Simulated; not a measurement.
ZnO under pressure

These are results of an electronic-structure code, DFT PBEsol, scalar-relativistic, plane waves, PAW, not measurements. (420 eV cutoff, 14×14×14 k-mesh, Gaussian smearing of 0.02 eV, no spin polarisation)

Reference structure (relaxed):

```xyz
2
Lattice="0.0000 2.2745 2.2745 2.2745 0.0000 2.2745 2.2745 2.2745 0.0000" Properties=species:S:1:pos:R:3 pbc="T T T"
Zn    0.0000    0.0000    0.0000
O     3.4118    3.4118    3.4118
```

Cell and atoms are relaxed at each pressure within the symmetry of the start, at zero temperature, so transitions that lower the symmetry aren't seen. The k-mesh given is that at zero pressure and may differ at others. a, b and c are the lengths of the cell vectors above. ΔH is E + PV over the energy at zero pressure. Gaps are Kohn–Sham gaps over the whole zone.

| P (GPa) | V (Å³/atom) | V/V0 | a (Å) | b (Å) | c (Å) | ΔH (eV/atom) | gap (eV) |
| --- | --- | --- | --- | --- | --- | --- | --- |
| -3 | 12.03 | 1.022 | 3.240 | 3.240 | 3.240 | -0.223 | 0.57 |
| 0 | 11.77 | 1.000 | 3.217 | 3.217 | 3.217 | 0.000 | 0.60 |
| 3 | 11.53 | 0.980 | 3.195 | 3.195 | 3.195 | 0.218 | 0.63 |
| 8 | 11.20 | 0.951 | 3.164 | 3.164 | 3.164 | 0.573 | 0.66 |
| 15 | 10.80 | 0.918 | 3.126 | 3.126 | 3.126 | 1.053 | 0.71 |
| 30 | 10.14 | 0.862 | 3.061 | 3.061 | 3.061 | 2.032 | 0.79 |
| 60 | 9.24 | 0.785 | 2.968 | 2.968 | 2.968 | 3.840 | 0.90 |

This zinc-blende form isn't the usual stable structure of the compound.

Run times: 14 of the runs behind this (inputs of 2 atoms) needed 6.2 to 34 s of wall time each (median 16 s), on one thread (processor not recorded). For example: PBEsol cell relaxation, 26 s. Launch command: `dft run input.yaml --threads 1 --pin off --max-ram 1331MiB --backend cpu --events-out ev --progress --plain --runs-dir out`. The program was a development build.
